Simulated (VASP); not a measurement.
LuC2: single point with PBE

The system is LuC2.

```xyz
3
Lattice="-1.7780 2.3368 2.4315 1.7780 -2.3368 2.4315 1.7780 2.3368 -2.4315" Properties=species:S:1:pos:R:3 pbc="T T T"
Lu    0.0000    0.0000    0.0000
C     1.7780    1.6815    0.0000
C     0.0000    0.6553    2.4315
```

The cell comes from a database or a generator and needn't be the stable form of this composition.

```yaml
Program: VASP 6.6.1
Task: single point
Functional: PBE
Potentials_or_basis: VASP PAW PBE potentials, release 64 (Lu_3, C), 4f in core
Cutoff: 520 eV
k_mesh: 9 × 9 × 9
Occupations: gaussian, width 0.05 eV
Spin: no spin polarisation
```

- Pressure: -0.3 GPa
- Largest force: 0.225 eV/Å
- Band gap on the k mesh: none (metal or under the smearing width)

Forces in eV/Å, atoms in the order of the input:
```
Lu   0.000  0.000  0.000
C    0.000  0.225  0.000
C    0.000 -0.225  0.000
```

Stress tensor (GPa, compression positive):
```
 0.36  0.00  0.00
 0.00 -1.77  0.00
 0.00  0.00  0.47
```

Levels at points of the mesh, in eV from the Fermi level:
```tsv
k point	band 6	band 7	band 8	band 9	band 10	band 11
(0.00, 0.00, 0.00)	-5.44	-3.00	-2.99	-2.37	-0.78	2.52
```

Run time: 58 s on 1 thread of AMD EPYC 9R14 (Zen 4), with other jobs on the host, peak memory 0.18 GiB.

Spin-orbit coupling is left out, which matters for the levels of Lu.
